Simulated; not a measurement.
Input of a run:

File input.yaml:

```yaml
crystal:
  lattice:
    - [3.6758468805, 0.0, 0.0]
    - [-1.8379234402, 3.1833767789, 0.0]
    - [0.0, 0.0, 12.33894862]
  atoms:
    - { symbol: Sn, position: [0.6666666667, 0.3333333333, 0.12501007] }
    - { symbol: Sn, position: [0.3333333333, 0.6666666667, 0.62501007] }
    - { symbol: S, position: [0.0, 0.0, 0.50658781] }
    - { symbol: S, position: [0.0, 0.0, 0.00658781] }
    - { symbol: S, position: [0.3333333333, 0.6666666667, 0.24340412] }
    - { symbol: S, position: [0.6666666667, 0.3333333333, 0.74340412] }
kpoints:
  mp_grid: { grid: [8, 8, 3] }
  band_path:
    path:
      - [0.0, 0.0, 0.0]
      - [0.5, 0.0, 0.0]
      - [0.3333333333, 0.3333333333, 0.0]
      - [0.0, 0.0, 0.0]
      - [0.0, 0.0, 0.5]
      - [0.5, 0.0, 0.5]
      - [0.3333333333, 0.3333333333, 0.5]
      - [0.0, 0.0, 0.5]
    npoints: 8
scf:
  occupations: { method: fermi_dirac, width: 0.05 }
hamiltonian:
  xc: pbesol
  pseudopotentials: { kind: all_electron, lapw: { basis_error: 0.002 } }
output:
  forces: true
  stress: true
  eigenvalues: true
```

Potentials or basis: all-electron LAPW, scalar-relativistic.

Run with:

```sh
$ dft run input.yaml --threads 4 --pin off --max-ram 12288MiB --backend cpu --events-out ev --progress --plain --runs-dir out
```

Problem. What does it give for the band gap along the path?

Solution. 1.32 eV, indirect (least direct gap 1.55 eV).

Problem. What does it give for the pressure?

Solution. -0.6 GPa.

Problem. What does it give for the largest force?

Solution. 0.045 eV/Å.

Stress tensor (GPa, compression positive):
```
-0.91  0.00  0.00
 0.00 -0.91  0.00
 0.00  0.00  0.10
```

Caveat: spin-orbit coupling is left out, which moves the levels of the heavy elements; this functional lacks dispersion, which binds the layers, so the pressure and a relaxed spacing across them are unreliable.

Run time: the PBEsol band structure behind this (6 atoms in its input) took 21 s of wall time on 4 threads of Arm Neoverse V2, with a peak memory of 0.53 GiB. The host was shared, and the program was a development build.
